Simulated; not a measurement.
# Zr (P6_3/mmc): settings compared

Aim: see how the results for Zr move with the level of theory and the settings. Levels: PBE, PBEsol. Tasks: elastic constants, single point, equation of state.

All numbers are computed with an electronic-structure code; they aren't measurements. Logs are shortened: lines on timing, memory, paths and dates and some standing lists are left out, and cuts for length are marked.

## (1) The crystal as given

It takes space group P6_3/mmc (No. 194, hexagonal). The conventional cell has a = 3.232 Å, b = 3.232 Å, c = 5.147 Å, α = 90.00°, β = 90.00°, γ = 120.00°. Zr (site symmetry -6m2) is surrounded by 12 Zr at 3.18 to 3.23 Å.

## (2) Elastic constants, PBE

input.yaml reads:

```yaml
crystal:
  lattice:
    - [3.232, 0.0, 0.0]
    - [-1.616, 2.798994105, 0.0]
    - [0.0, 0.0, 5.147]
  atoms:
    - { symbol: Zr, position: [0.6666666667, 0.3333333333, 0.75] }
    - { symbol: Zr, position: [0.3333333333, 0.6666666667, 0.25] }
hamiltonian:
  xc: pbe
  pseudopotentials: { kind: paw }
kpoints:
  mp_grid: { grid: [8, 8, 5] }
scf:
  occupations: { method: fermi_dirac, width: 0.05 }
output:
  forces: true
  stress: true
elastic:
  mode: relaxed_ion
  stencil: two_point
```

Potentials or basis: built-in PAW.

Run with:

```bash
$ dft run input.yaml --threads 2 --pin off --max-ram 5120MiB --backend cpu --events-out ev --progress --plain --runs-dir out
```

The log of the run:

```text
Warning: RAYON_NUM_THREADS=2 ignored (pool sized by the plan → 2); use --threads N
Engine: dft, aarch64-unknown-linux-gnu
Pseudopotentials: kind: paw
Pseudopotential: Zr, paw, valence charge 12, recommended cutoff 420 eV (normal), Zr.paw
Functional definition: PBE
  parameter kappa = 0.804
  parameter beta = 0.06672455060314922
  exchange = pbe_x(kappa = kappa, mu = beta*pi^2/3)
  correlation = pbe_c(beta = beta)
Crystal: 2 atoms, lattice volume = 46.562 Å³
Basis set: ecut = 420 eV, 929 PW (Γ), exchange–correlation on 48×48×72 points (8 copies of the dense FFT grid, shifted against one another)
Bands: 16, of which v1, the nominal top of the filled ones, is band 12 counted from 1 (11 counted from 0)
Symmetry: 24 space group operations
Space group: P63/mmc (ITA 194), of the structure as read, at distance tolerance 3.6e-5 Å
k-points: 30 of 320
Non-local potential: Zr, projectors of the file, l = 0: 3, l = 1: 2, l = 2: 2, l = 3: 2
PAW form: soft (Blöchl's): semilocal exchange-correlation on the pseudo side does not see the compensation charge
PAW one-centre angular grid: Zr, 590 points (default); XC on 64 Gauss nodes
Initial density: superposition of atomic densities (neutral atoms: chi_scale 0, normalization atom), corrected by the library's trained network
Initial wavefunctions: pseudopotential atomic-orbital guess
Functional: x = pbe(κ = 0.804, μ = 0.2195149727645171), c = pbe(β = 0.06672455060314922)
SCF iter   1: F=—  HF=-8367.677905 eV  |F-HF|=—  |Δ(HF+E_count)|=         —  Δρ=3.06e-3  dr2=1.88e-3  ethr=1.77e-3  ⟨swp⟩=4.8  Hψ=2055  notcnv=0
preconditioner: auto → Kerker (q_TF=auto, 2.443 Å⁻¹)  [metal: Δε(μ)=0.040 eV  Ē_g=3.145 eV  σ=0.050 eV  W_gap=0.19  n_scr=10 (ndim 8)  ℏωp=15.4 eV  f_vac=0.000  D(μ)=1.97/eV (n_scr^D=22)]
SCF iter   2: F=—  HF=-8367.677107 eV  |F-HF|=—  |Δ(HF+E_count)|=   7.98e-4  Δρ=1.88e-3  dr2=7.84e-4  ethr=7.82e-6  ⟨swp⟩=2.8  Hψ=1044  notcnv=0
SCF iter   3: F=—  HF=-8367.677441 eV  |F-HF|=—  |Δ(HF+E_count)|=   3.33e-4  Δρ=3.17e-4  dr2=3.03e-5  ethr=3.27e-6  ⟨swp⟩=2.4  Hψ=706  notcnv=0
SCF iter   4: F=—  HF=-8367.677429 eV  |F-HF|=—  |Δ(HF+E_count)|=   1.16e-5  Δρ=1.18e-4  dr2=4.71e-6  ethr=1.26e-7  ⟨swp⟩=2.6  Hψ=816  notcnv=0
SCF iter   5: F=—  HF=-8367.677428 eV  |F-HF|=—  |Δ(HF+E_count)|=   1.03e-6  Δρ=1.41e-5  dr2=6.33e-8  ethr=1.96e-8  ⟨swp⟩=2.7  Hψ=842  notcnv=0
SCF iter   6: F=—  HF=-8367.677428 eV  |F-HF|=—  |Δ(HF+E_count)|=   6.39e-9  Δρ=3.04e-6  dr2=3.59e-9  ethr=2.64e-10  ⟨swp⟩=2.7  Hψ=829  notcnv=0
SCF iter   7: F=—  HF=-8367.677428 eV  |F-HF|=—  |Δ(HF+E_count)|=  6.51e-10  Δρ=2.62e-7  dr2=2.46e-11  ethr=1.49e-11  ⟨swp⟩=2.1  Hψ=773  notcnv=0
SCF iter   8: F=—  HF=-8367.677428 eV  |F-HF|=—  |Δ(HF+E_count)|=    0.00e0  Δρ=6.30e-8  dr2=1.39e-12  ethr=1.03e-13 (applied; sched 1.00e-12)  ⟨swp⟩=2.5  Hψ=814  notcnv=0
SCF iter   9: F=-8367.677428 eV  HF=-8367.677428 eV  |F-HF|=0.00e0  |Δ(HF+E_count)|=  1.82e-12  Δρ=5.93e-9  dr2=1.24e-14  ethr=1.00e-12  ⟨swp⟩=4.0  Hψ=1651  notcnv=0
SCF 1 converged in 9 iterations: F = -8367.677428 eV  dr2 = 1.24e-14
Crystal: 2 atoms, lattice volume = 46.468 Å³
Symmetry: 8 space group operations
k-points: 63 of 320
Initial density: handed on by an earlier stage of this run
Initial wavefunctions: pseudopotential atomic-orbital guess (no wavefunctions were taken with the density)
iter 1 solved again at ethr=1.37e-5 eV; its pass at ethr=3.10e-3 eV (dr2=3.28e-3 eV) is discarded
SCF iter   1: F=—  HF=-8367.678496 eV  |F-HF|=—  |Δ(HF+E_count)|=         —  Δρ=2.78e-3  dr2=2.95e-3  ethr=1.37e-5  ⟨swp⟩=2.0  Hψ=6161  notcnv=0
preconditioner: auto → Kerker (q_TF=auto, 2.444 Å⁻¹)  [metal: Δε(μ)=0.071 eV  Ē_g=3.158 eV  σ=0.050 eV  W_gap=0.31  n_scr=10 (ndim 8)  ℏωp=15.4 eV  f_vac=0.000  D(μ)=1.95/eV (n_scr^D=22)]
SCF iter   2: F=—  HF=-8367.677524 eV  |F-HF|=—  |Δ(HF+E_count)|=   9.72e-4  Δρ=1.36e-3  dr2=7.56e-4  ethr=1.23e-5  ⟨swp⟩=2.0  Hψ=1659  notcnv=0
SCF iter   3: F=—  HF=-8367.677210 eV  |F-HF|=—  |Δ(HF+E_count)|=   3.14e-4  Δρ=1.14e-4  dr2=5.67e-6  ethr=3.15e-6  ⟨swp⟩=2.1  Hψ=1728  notcnv=0
SCF iter   4: F=—  HF=-8367.677206 eV  |F-HF|=—  |Δ(HF+E_count)|=   4.56e-6  Δρ=1.92e-5  dr2=1.95e-7  ethr=2.36e-8  ⟨swp⟩=2.4  Hψ=1660  notcnv=0
SCF iter   5: F=—  HF=-8367.677206 eV  |F-HF|=—  |Δ(HF+E_count)|=   1.02e-7  Δρ=3.81e-6  dr2=5.72e-9  ethr=8.12e-10  ⟨swp⟩=2.1  Hψ=1326  notcnv=0
SCF iter   6: F=—  HF=-8367.677206 eV  |F-HF|=—  |Δ(HF+E_count)|=  4.47e-10  Δρ=6.23e-7  dr2=1.08e-10  ethr=2.38e-11  ⟨swp⟩=2.1  Hψ=1630  notcnv=0
SCF iter   7: F=—  HF=-8367.677206 eV  |F-HF|=—  |Δ(HF+E_count)|=  4.37e-11  Δρ=8.49e-8  dr2=2.39e-12  ethr=4.49e-13 (applied; sched 1.00e-12)  ⟨swp⟩=2.5  Hψ=1688  notcnv=0
[... 112 lines left out ...]
SCF iter   4: F=—  HF=-8367.677413 eV  |F-HF|=—  |Δ(HF+E_count)|=   5.01e-6  Δρ=1.05e-5  dr2=3.36e-8  ethr=5.72e-9  ⟨swp⟩=1.1  Hψ=1520  notcnv=0
SCF iter   5: F=—  HF=-8367.677413 eV  |F-HF|=—  |Δ(HF+E_count)|=   7.92e-9  Δρ=1.86e-6  dr2=7.81e-10  ethr=1.40e-10  ⟨swp⟩=2.5  Hψ=2469  notcnv=0
SCF iter   6: F=—  HF=-8367.677413 eV  |F-HF|=—  |Δ(HF+E_count)|=  5.73e-10  Δρ=2.31e-7  dr2=1.02e-11  ethr=3.25e-12  ⟨swp⟩=2.8  Hψ=2574  notcnv=0
SCF iter   7: F=—  HF=-8367.677413 eV  |F-HF|=—  |Δ(HF+E_count)|=  1.09e-11  Δρ=3.86e-8  dr2=4.01e-13  ethr=4.26e-14 (applied; sched 1.00e-12)  ⟨swp⟩=2.6  Hψ=2448  notcnv=0
SCF iter   8: F=-8367.677413 eV  HF=-8367.677413 eV  |F-HF|=0.00e0  |Δ(HF+E_count)|=  1.82e-12  Δρ=8.11e-9  dr2=2.15e-14  ethr=1.00e-12  ⟨swp⟩=4.0  Hψ=4714  notcnv=0
SCF 14 converged in 8 iterations: F = -8367.677413 eV  dr2 = 2.15e-14
relax step   1: F+E_penalty+E_count = -8367.67741339 eV  Δ(F+E_penalty+E_count) = +0.000e0 eV  max|allowed force component| = 3.320e-6 eV/Å  Δτ_max = 0.0000 Å  (8 SCF iters, accepted)
iter 1 solved again at ethr=1.00e-12 eV; its pass at ethr=3.10e-3 eV (dr2=5.74e-12 eV) is discarded
SCF iter   1: F=—  HF=-8367.677418 eV  |F-HF|=—  |Δ(HF+E_count)|=         —  Δρ=2.59e-7  dr2=6.19e-12  ethr=1.00e-12  ⟨swp⟩=1.5  Hψ=8517  notcnv=0
SCF iter   2: F=—  HF=-8367.677413 eV  |F-HF|=—  |Δ(HF+E_count)|=   4.67e-6  Δρ=1.15e-7  dr2=1.05e-12  ethr=2.58e-14 (applied; sched 1.00e-12)  ⟨swp⟩=3.0  Hψ=3801  notcnv=0
SCF iter   3: F=—  HF=-8367.677413 eV  |F-HF|=—  |Δ(HF+E_count)|=  3.64e-12  Δρ=7.91e-8  dr2=5.15e-13  ethr=4.37e-15 (applied; sched 1.00e-12)  ⟨swp⟩=1.0  Hψ=1488  notcnv=0
SCF iter   4: F=—  HF=-8367.677413 eV  |F-HF|=—  |Δ(HF+E_count)|=  1.82e-12  Δρ=3.66e-8  dr2=1.27e-13  ethr=2.15e-15 (applied; sched 1.00e-12)  ⟨swp⟩=1.4  Hψ=1642  notcnv=0
SCF iter   5: F=-8367.677413 eV  HF=-8367.677413 eV  |F-HF|=0.00e0  |Δ(HF+E_count)|=  3.64e-12  Δρ=2.19e-8  dr2=4.57e-14  ethr=1.00e-12  ⟨swp⟩=3.0  Hψ=4111  notcnv=0
SCF 15 converged in 5 iterations: F = -8367.677413 eV  dr2 = 4.57e-14
SCF converged after 9 iterations
Free energy (F): -8367.677428 eV
Harris-Foulkes:  -8367.677428 eV  (|F-HF|=0.00e0)
Internal energy: -8367.660337 eV  (E = F + TS)
E sigma→0 (E₀):  -8367.668882 eV
Entropy (-TS):   -0.017091 eV (-8.546 meV/atom)
Fermi energy:    14.035027 eV
--- Per-component energies (eV) ---
  E_band       = -193.711898
  E_kinetic    = 665.261206
  E_local      = -1253.706224  (includes V_loc(G=0)·N_el)
  E_nonlocal   = 161.020343
  E_hartree    = 388.085714
  E_xc         = -322.935069
  E_vxc        = -381.339615  (∫ρ·V_xc dr)
  E_paw        = -5908.240456  (= ΣΔE_a)
  E_vpaw       = -161.119085  (= ΣTr[D̂ρ^β])
  E_aug_tail   = 0.000049  (compensation charges beyond the density's cutoff)
  E_ewald      = -2097.145899
  E_smearing   = -0.017091  (= −TS)
  E_closure    = 0.000000  (closes the sum)
  Σ components = -8367.677428   (vs F -8367.677428, Δ=0.00e0)
--- Forces (eV/Å), atoms counted from 1 ---
  atom   1  Zr    -0.00000000    -0.00000000     0.00000000
  atom   2  Zr    -0.00000000     0.00000000     0.00000000
  max |Σ_I F_I| component: 2.78e-17 eV/Å
--- Stress (GPa, compression-positive) ---
        0.226346       0.000000       0.000000
        0.000000       0.226346       0.000000
        0.000000       0.000000       1.309749
  P = ⅓ Tr σ = 0.5875 GPa (5.875 kbar)
--- Band table (eV; the first three rows and the last of 30) ---
  k-point 0: bands = ["-34.8192", "-34.6643", "-13.3469", "-12.4811", "-12.4811", "-12.3395", "-12.3395", "-12.3391", "8.3579", "10.9772", "14.8655", "14.8655", "15.0190", "15.1803", "15.5585", "15.5585"]
  k-point 1: bands = ["-34.8046", "-34.6793", "-13.2564", "-12.4677", "-12.4677", "-12.4418", "-12.3531", "-12.3531", "8.6873", "10.9368", "14.6361", "14.7289", "14.7289", "14.7692", "15.3270", "15.3270"]
  k-point 2: bands = ["-34.7663", "-34.7184", "-13.0143", "-12.7036", "-12.4325", "-12.4325", "-12.3888", "-12.3888", "9.5527", "10.5128", "14.0307", "14.2433", "14.6855", "14.6855", "14.9215", "14.9215"]
  k-point 29: bands = ["-34.6521", "-34.6456", "-13.1469", "-13.1163", "-12.8817", "-12.7917", "-12.5333", "-12.5005", "11.9739", "12.3262", "12.9877", "13.1400", "13.8844", "14.1249", "15.8599", "16.5035"]
--- Elastic constants: 3 strain directions × 2 members + reference (group order 24) ---
  dense FFT box of the reference and of every strained cell: 24×24×36
  strains applied: 11, 33, 23; error gains: componentwise 1.00 (the most a stress slope's error grows in a printed constant), spectral 1.41 (1 for all six strains in a standard setting)
  C = ∂σ_k/∂η_j (tension-positive GPa; Voigt order 11 22 33 23 13 12):
       134.179     78.471     65.388     -0.000     -0.000      0.000
        78.471    134.179     65.388     -0.000     -0.000     -0.000
        66.457     66.457    177.838      0.000      0.000      0.000
        -0.000      0.000      0.000     25.698      0.000     -0.000
         0.000     -0.000      0.000      0.000     25.698      0.000
         0.000     -0.000      0.000      0.000      0.000     27.854
  reference stress σ⁰ (GPa):     -0.226     -0.226     -1.310     -0.000     -0.000     -0.000
  C* (energy form; C + prestress term) asymmetry max|C*_kj − C*_jk| = 1.408e-2 GPa — a small one proves nothing (zero by symmetry where the batch's group is 432, −43m or m−3m); a large one is finite-difference/SCF noise where every solve meets its electron count
  moduli (Voigt/Reuss/Hill, GPa): K = 96.31/95.61/95.96   G = 31.58/29.50/30.54   E = 82.83   ν = 0.356
  mechanically stable: yes (min eigenvalue of sym C = 25.70 GPa)
  strain η (Voigt 11):  stress-route row diagonal C_11 = 134.18 GPa, energy-path curvature d²(F+E_count+ΔE)/dδ²/Ω₀ = 134.16 GPa
         δ    σ_11 (GPa)             F (eV)   n_scf  n_hpsi   n_pw
    -2.000e-3      -0.4966       -8367.6772163       5   14097    936   relax 3 steps, max|allowed force component| 2.13e-7 eV/Å
     2.000e-3       0.0401       -8367.6774820       4   13714    940   relax 3 steps, max|allowed force component| 4.05e-8 eV/Å
  strain η (Voigt 33):  stress-route row diagonal C_33 = 177.84 GPa, energy-path curvature d²(F+E_count+ΔE)/dδ²/Ω₀ = 177.82 GPa
         δ    σ_33 (GPa)             F (eV)   n_scf  n_hpsi   n_pw
    -2.000e-3      -1.6664       -8367.6765636       6    8064    929   relax 0 steps, max|allowed force component| 8.33e-17 eV/Å
     2.000e-3      -0.9550       -8367.6780880       5    7379    942   relax 0 steps, max|allowed force component| 1.12e-16 eV/Å
  strain η (Voigt 23):  stress-route row diagonal C_44 = 25.70 GPa, energy-path curvature d²(F+E_count+ΔE)/dδ²/Ω₀ = 26.09 GPa
         δ    σ_23 (GPa)             F (eV)   n_scf  n_hpsi   n_pw
    -2.000e-3      -0.0514       -8367.6774134       5   20942    938   relax 1 steps, max|allowed force component| 3.32e-6 eV/Å
     2.000e-3       0.0514       -8367.6774134       5   20899    938   relax 1 steps, max|allowed force component| 3.32e-6 eV/Å
```

Run time: 17 s. Hardware: 2 threads of Arm Neoverse V1, shared host; peak memory 0.38 GiB.

Results:

| Quantity | Value |
| --- | --- |
| Free energy | -8367.6774 eV |
| Pressure | 0.6 GPa |
| Band gap on the k mesh | none (metal or under the smearing width) |
| Voigt bulk modulus | 96 GPa |

Stress tensor (GPa, compression positive):
```
0.23 0.00 0.00
0.00 0.23 0.00
0.00 0.00 1.31
```

Levels at points of the mesh, in eV from the Fermi level:
```
            k point  band 8  band 9  band 10  band 11  band 12  band 13  band 14  band 15  band 16
 (0.00, 0.00, 0.00)  -26.37   -5.68    -3.06     0.83     0.83     0.98     1.15     1.52     1.52
(0.00, -0.50, 0.00)  -26.48   -2.60    -2.53    -2.17    -0.24     0.51     0.76     1.43     4.86
```

Elastic tensor in Voigt notation (GPa, in the Cartesian axes of the cell as first typed):
```
134  78  65   0   0   0
 78 134  65   0   0   0
 66  66 178   0   0   0
  0   0   0  26   0   0
  0   0   0   0  26   0
  0   0   0   0   0  28
```

Caveat: elastic constants of metals need much finer meshes, so these are rough.

(Continued in part 2 of 2.)
